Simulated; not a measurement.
MoF3: settings compared

input.yaml:

```yaml
crystal:
  lattice:
    - [2.397849, -4.633842, 0.0]
    - [2.397849, -1.696518, -4.312115]
    - [5.676366, 0.0, 0.0]
  atoms:
    - { symbol: F, position: [0.38, 0.75, 0.75] }
    - { symbol: F, position: [0.12, 0.38, 0.75] }
    - { symbol: F, position: [0.75, 0.12, 0.75] }
    - { symbol: F, position: [0.62, 0.25, 0.25] }
    - { symbol: F, position: [0.88, 0.62, 0.25] }
    - { symbol: F, position: [0.25, 0.88, 0.25] }
    - { symbol: Mo, position: [0.0, 0.0, 0.0] }
    - { symbol: Mo, position: [0.5, 0.5, 0.5] }
  symmetry: { tolerance: 0.0003 }
kpoints:
  mp_grid: { grid: [4, 4, 4], shift: [0, 0, 0] }
magnetization:
  spin_polarized: false
scf:
  occupations: { method: fermi_dirac }
hamiltonian:
  pseudopotentials: { kind: paw }
  xc: pbe
basis:
  ecutwfc: 420
output:
  forces: true
  stress: true
  eigenvalues: true
```

The command:

```bash
dft run input.yaml --threads 1 --pin off --max-ram 2560MiB --backend cpu --events-out ev --progress --plain --runs-dir out
```

Origin of the cell: a database entry, scaled a little.

The smearing width isn't typed, so it takes its default of 0.1 eV.

Output of this run (shortened):

```
Warning: crystal.lattice misses the space group found at crystal.symmetry.tolerance 3.0e-4 in a digit that the deck types, which is why this is a warning: making the lattice exact moves one o […]
Pseudopotentials: kind: paw
Pseudopotential: F, paw, valence charge 7, recommended cutoff 420 eV (normal), F.paw
Pseudopotential: Mo, paw, valence charge 14, recommended cutoff 420 eV (normal), Mo.paw
Functional definition: PBE
  exchange = pbe_x(kappa = kappa, mu = beta*pi^2/3)
  correlation = pbe_c(beta = beta)
Crystal: 8 atoms, lattice volume = 113.423 Å³
Basis set: ecut = 420 eV, 2237 PW (Γ), exchange–correlation on 72×72×80 points (8 copies of the dense FFT grid, shifted against one another)
Bands: 43, of which v1, the nominal top of the filled ones, is band 35 counted from 1 (34 counted from 0)
Symmetry: 12 space group operations
Space group: R-3c (ITA 167), of the structure as read, at distance tolerance 1.5e-3 Å
[… 5 lines left out …]
Initial density: superposition of atomic densities (neutral atoms: chi_scale 0, normalization atom), corrected by the library's trained network
Functional: x = pbe(κ = 0.804, μ = 0.219515), c = pbe(β = 0.066725)
SCF iter   1: F=—  HF=-14761.596861 eV  Δρ=2.15e-3  dr2=1.37e-3
SCF iter   2: F=—  HF=-14761.600395 eV  Δρ=1.06e-3  dr2=6.37e-4
SCF iter   3: F=—  HF=-14761.600319 eV  Δρ=6.95e-4  dr2=2.76e-4
SCF iter   4: F=—  HF=-14761.600261 eV  Δρ=2.40e-4  dr2=3.44e-5
SCF iter   5: F=—  HF=-14761.600265 eV  Δρ=6.51e-5  dr2=3.08e-6
SCF iter   6: F=—  HF=-14761.600265 eV  Δρ=1.57e-5  dr2=3.43e-7
SCF iter   7: F=-14761.600265 eV  HF=-14761.600265 eV  Δρ=5.79e-6  dr2=3.47e-8
SCF 1 converged in 7 iterations: F = -14761.600265 eV  dr2 = 3.47e-8
SCF converged after 7 iterations
Free energy (F): -14761.600265 eV
Harris-Foulkes:  -14761.600265 eV  (|F-HF|=2.31e-8)
Internal energy: -14761.241748 eV  (E = F + TS)
E sigma→0 (E₀):  -14761.421006 eV
Entropy (-TS):   -0.358517 eV (-44.815 meV/atom)
Fermi energy:    7.858986 eV
--- Per-component energies (eV) ---
  E_band       = -703.169016
  E_kinetic    = 2112.423258
  E_local      = -6667.009840  (includes V_loc(G=0)·N_el)
  E_nonlocal   = 731.544406
  E_hartree    = 2431.926196
  E_xc         = -837.045922
  E_vxc        = -1059.905276  (∫ρ·V_xc dr)
  E_paw        = -7606.191181  (= ΣΔE_a)
  E_vpaw       = -684.084651  (= ΣTr[D̂ρ^β])
  E_aug_tail   = 0.012627  (compensation charges beyond the density's cutoff)
  E_ewald      = -4926.901293
  E_smearing   = -0.358517  (= −TS)
  Σ components = -14761.600265   (vs F -14761.600265, Δ=0.00e0)
--- Forces (eV/Å), atoms counted from 1 ---
  atom   1  F     -0.086706     0.167559     0.000000
  atom   2  F     -0.000000    -0.106213     0.155925
  atom   3  F      0.086706    -0.061346    -0.155925
  atom   4  F      0.086706    -0.167559    -0.000000
  atom   5  F      0.000000     0.106213    -0.155925
  atom   6  F     -0.086706     0.061346     0.155925
  atom   7  Mo    -0.000000     0.000000     0.000000
  atom   8  Mo    -0.000000    -0.000000    -0.000000
  max |Σ_I F_I| component: 0.0 eV/Å
--- Stress (GPa, compression-positive) ---
        0.157501       0.198871       0.135467
        0.198871      -0.123907       0.070099
        0.135467       0.070099      -0.179066
  P = ⅓ Tr σ = -0.0485 GPa (-0.485 kbar)
```

The same input was run again with these changes:

1. `crystal.symmetry` { tolerance: 0.0003 } → { detect: false }; `scf.convergence.dr2_threshold` default → 1.0e-06
2. `hamiltonian.xc` pbe → lda; `basis.ecutwfc` 420 → "800 eV"
3. `scf.mixing.preconditioner` default → kerker_dos
4. `basis.ecutwfc` 420 → "44.1 Ry"; `accuracy` default → medium; `hamiltonian.hubbard` default → { sites: [{ species: Mo, l: d, u_eff: 5.0 }], double_counting: fll }

```json
{"run": "base", "end": "converged", "SCF iterations": "7", "P (GPa)": "-0.05", "max force component (eV/Å)": "0.168", "moment (μB)": "–", "ΔE(σ→0) (meV/atom)": "0"}
{"run": "1", "end": "converged", "SCF iterations": "6", "P (GPa)": "-0.05", "max force component (eV/Å)": "0.168", "moment (μB)": "–", "ΔE(σ→0) (meV/atom)": "0.00"}
{"run": "2", "end": "converged", "SCF iterations": "8", "P (GPa)": "-9.37", "max force component (eV/Å)": "0.498", "moment (μB)": "–", "ΔE(σ→0) (meV/atom)": "–"}
{"run": "3", "end": "converged", "SCF iterations": "8", "P (GPa)": "-0.05", "max force component (eV/Å)": "0.168", "moment (μB)": "–", "ΔE(σ→0) (meV/atom)": "0.00"}
{"run": "4", "end": "converged", "SCF iterations": "14", "P (GPa)": "5.18", "max force component (eV/Å)": "0.098", "moment (μB)": "–", "ΔE(σ→0) (meV/atom)": "–"}
```

Energies are compared only where functional, datasets, charge and starting cell are the same.

Caveats of the base run: no moments, though an odd count or open d shells may carry them; the k mesh is coarse if the cell is a metal.

Run 1: the SCF threshold is loose for forces.

Time of the base run: 3.8 s on 1 thread of Arm Neoverse V1, with other jobs on the host, peak memory 0.36 GiB, from the program's own first density.
